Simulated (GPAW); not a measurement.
CaCl2:

```
CELL_PARAMETERS angstrom
6.40524 0.00000 0.00000
0.00000 6.40524 0.00000
0.00000 0.00000 4.18433
ATOMIC_POSITIONS crystal
Ca 0.00000 0.00000 0.00000
Ca 0.50000 0.50000 0.50000
Cl 0.19680 0.80320 0.50000
Cl 0.30320 0.30320 0.00000
Cl 0.80320 0.19680 0.50000
Cl 0.69680 0.69680 0.00000
```

The cell comes from a database or a generator and needn't be the stable form of this composition.

```yaml
Program: GPAW 26.7.0
Task: single point
Functional: PBE
Potentials_or_basis: GPAW PAW data sets (gpaw-data 1.2.1)
Cutoff: 600 eV
Basis: pw
k_mesh: 4 × 4 × 7
Occupations: fermi-dirac, width 0.05 eV
Spin: no spin polarisation
```

On this cell: pressure 0.7 GPa; largest force 0.006 eV/Å; band gap on the k mesh 5.34 eV, direct.

The same run follows on a disturbed copy (atoms moved at random, drawn with an rms of 0.05 Å):

```
Ca Cl
1.0
     6.40524    0.00000    0.00000
     0.00000    6.40524    0.00000
     0.00000    0.00000    4.18433
Ca Cl
2 4
Cartesian
  0.0366 0.0508 0.0231
  3.2163 3.2112 2.0569
  1.2413 5.1559 2.0631
  1.9890 1.9057 0.0024
  5.1472 1.2727 2.0866
  4.4617 4.4309 -0.0324
```

What does the disturbed cell give?

The energy moves by +3.2 meV/atom; pressure 0.8 GPa; largest force 0.324 eV/Å; band gap on the k mesh 5.35 eV, direct.

Forces in eV/Å, atoms in the order of the input:
```
Ca  -0.205 -0.180 -0.174
Ca  -0.053  0.038  0.081
Cl   0.063 -0.077  0.123
Cl   0.027  0.079 -0.091
Cl   0.038 -0.030  0.050
Cl   0.130  0.170  0.011
```

Stress tensor (GPa, compression positive):
```
0.77 0.04 0.13
0.04 0.74 0.01
0.13 0.01 0.79
```

Caveats: an odd mesh through Γ misses points on the zone boundary, where band edges often lie.

Of two timed runs behind this (PBE single point; inputs of 6 atoms), the shorter took 1.9 min of wall time and the longer 3.8 min, on one thread of Arm Neoverse V2. The hosts were shared, so the times are rough.
